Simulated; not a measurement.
A run on Ba4LiBi3O12

```yaml
crystal:
  lattice:
    - [-4.318812, 4.318812, 4.318812]
    - [4.318812, -4.318812, 4.318812]
    - [4.318812, 4.318812, -4.318812]
  atoms:
    - { symbol: Ba, position: [0.5, 0.5, 0.5] }
    - { symbol: Ba, position: [0.0, 0.0, 0.5] }
    - { symbol: Ba, position: [0.0, 0.5, 0.0] }
    - { symbol: Ba, position: [0.5, 0.0, 0.0] }
    - { symbol: Li, position: [0.0, 0.0, 0.0] }
    - { symbol: Bi, position: [0.0, 0.5, 0.5] }
    - { symbol: Bi, position: [0.5, 0.0, 0.5] }
    - { symbol: Bi, position: [0.5, 0.5, 0.0] }
    - { symbol: O, position: [0.0, 0.261145, 0.261145] }
    - { symbol: O, position: [0.0, 0.738855, 0.738855] }
    - { symbol: O, position: [0.261145, 0.0, 0.261145] }
    - { symbol: O, position: [0.738855, 0.0, 0.738855] }
    - { symbol: O, position: [0.261145, 0.261145, 0.0] }
    - { symbol: O, position: [0.738855, 0.738855, 0.0] }
    - { symbol: O, position: [0.5, 0.75, 0.25] }
    - { symbol: O, position: [0.5, 0.25, 0.75] }
    - { symbol: O, position: [0.25, 0.5, 0.75] }
    - { symbol: O, position: [0.75, 0.5, 0.25] }
    - { symbol: O, position: [0.75, 0.25, 0.5] }
    - { symbol: O, position: [0.25, 0.75, 0.5] }
kpoints:
  mp_grid: { grid: [4, 4, 4] }
scf:
  occupations: { method: fermi_dirac, width: 0.02 }
  max_iter: 5
hamiltonian:
  xc: pbe
  pseudopotentials: { kind: paw }
output:
  forces: true
  stress: true
  populations: true
  efg:
    quadrupole_moments_barn: { Ba: 0.236, Li: -0.0401, Bi: -0.516, O: -0.02558 }
    contact_densities: true
```

```sh
dft run input.yaml --threads 1 --pin off --max-ram 2560MiB --backend cpu --events-out ev --progress --plain --runs-dir out
```

Q: What happens when this input is run?

A: The calculation stopped without meeting its thresholds. The input holds a cap of too few SCF iterations. The program says:

```
Error: did not converge after 5 iterations: dr2 = 2.52e-6 (threshold 1.00e-7), under the density mixer `msr1`, which `scf.mixing.algorithm: auto` chose by the deck's other keys (type `scf.mixing.algorithm: msr1` to keep it); raise `scf.max_iter`, which need not help a stalled SCF, or adjust the mixing (`scf.mixing`) or, under a smearing, its width (`scf.occupations.width`, in either direction: another width is another result) …
```

```
SCF iter   1: F=—  HF=-68007.732088 eV  |F-HF|=—  |Δ(HF+E_count)|=         —  Δρ=2.48e-3  dr2=3.73e-2  ethr=1.77e-3  ⟨swp⟩=6.9  Hψ=3630  notcnv=0  defer=47
preconditioner: auto → Resta (q_TF=auto, 2.428 Å⁻¹)  ε∞=3.5  [insulator: Δε(μ)=0.239 eV  Ē_g=16.568 eV  σ=0.020 eV  W_gap=0.99  n_scr=78 (ndim 8)  ℏωp=26.0 eV  f_vac=0.001  D(μ)=0.02/eV (n_scr^D=0)  ε∞_Penn≈3.5]
SCF iter   2: F=—  HF=-68007.731114 eV  |F-HF|=—  |Δ(HF+E_count)|=   9.74e-4  Δρ=9.85e-4  dr2=8.32e-3  ethr=2.33e-5  ⟨swp⟩=2.4  Hψ=1125  notcnv=0  defer=110
SCF iter   3: F=—  HF=-68007.730562 eV  |F-HF|=—  |Δ(HF+E_count)|=   5.52e-4  Δρ=3.86e-4  dr2=5.50e-4  ethr=5.20e-6  ⟨swp⟩=11.4  Hψ=6036  notcnv=0
SCF iter   4: F=—  HF=-68007.730467 eV  |F-HF|=—  |Δ(HF+E_count)|=   9.44e-5  Δρ=1.12e-4  dr2=5.03e-5  ethr=3.44e-7  ⟨swp⟩=5.0  Hψ=3337  notcnv=0
SCF iter   5: F=—  HF=-68007.730629 eV  |F-HF|=—  |Δ(HF+E_count)|=   1.62e-4  Δρ=2.94e-5  dr2=2.52e-6  ethr=3.14e-8  ⟨swp⟩=3.5  Hψ=2665  notcnv=0
```

Against a sound input the change was `scf.max_iter`: not typed → 5.

With the sound settings the run converges and gives V_zz (10²¹ V/m²) Ba -2.73 (η 0.00), Bi -36.6 (η 0.00), O9 14.80 (η 0.00), O15 12.24 (η 0.00), and under 0.004 at the other sites; a site carries the number of its first atom in the input. The largest force is 0.3 eV/Å, so the atoms aren't at the calculated equilibrium and relaxing them would move these values. Spin–orbit coupling is left out, which by the program's warning shifts gradients at and beside heavy atoms such as Bi by some per cent, and by up to a factor of two. With a gap of 0.2 eV on this mesh, the gradients can still move by some per cent as the k-mesh gets denser.

Of two timed runs behind this (inputs of 20 atoms; 1 unconverged or failed), the shorter lasted 20 s of wall time and the longer 28 s, on one thread of Arm Neoverse V2. The hosts were shared with other jobs. The program was a development build.
